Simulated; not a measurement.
# NaTaO3: ¹⁸¹Ta nuclear quadrupole resonance

Cell: a computed structure from the Materials Project (it need not be an observed phase) whose atoms were relaxed with PBE, the cell held.

Space group Pnma (No. 62); a = 5.5200, b = 7.7747, c = 5.4539 Å.

| site | Wyckoff | site symmetry | x | y | z |
| --- | --- | --- | --- | --- | --- |
| Na | 4c | .m. | 0.9731 | 0.7500 | 0.9955 |
| Ta | 4b | -1 | 0.0000 | 0.5000 | 0.5000 |
| O9 | 8d | 1 | 0.7899 | 0.4631 | 0.2091 |
| O17 | 4c | .m. | 0.5150 | 0.7500 | 0.0721 |

One atom of each set is listed.

The numbers come from a DFT calculation (PBE, plane waves and PAW, scalar-relativistic, 420 eV cutoff, Γ-centred 4×3×4 k-points, Fermi–Dirac smearing 0.02 eV).

¹⁸¹Ta: I = 7/2, Q = 3170 mb (year-2017 value). Static lattice, zero field.

(1) At which frequencies do the ¹⁸¹Ta NQR lines lie?

## Answers

(1) For I = 7/2 and η = 0 the lines are |C_Q|/14 times 1, 2 and 3; η shifts the lowest up most. At large η the states mix, and weaker lines appear at sums of the main ones; lines under 5 % of the strongest are left out.

```tsv
site	atoms	V_zz (10²¹ V/m²)	C_Q (MHz)	η	line frequencies (MHz)
Ta	4	1.90	146	0.42	15.5, 19.5, 30.6, 35.0
```

At this cell the principal stresses reach 5 GPa in size with PBE, which can matter for small gradients. Without spin–orbit coupling the gradients at and beside Ta can be off by some per cent, at some sites by more. With these PAW files V_zz is typically within 2 to 3 % of all-electron values, but misses above 10 % occur on Ta.

The relaxation (3 steps) took 85 s of wall time (85 s of CPU time) and 0.71 GiB at its peak, on 1 thread of Arm Neoverse V1 (aarch64; 8 cores open to the job, memory cap 3.0 GiB, no GPU), a shared host with a load of 0.2 a core.
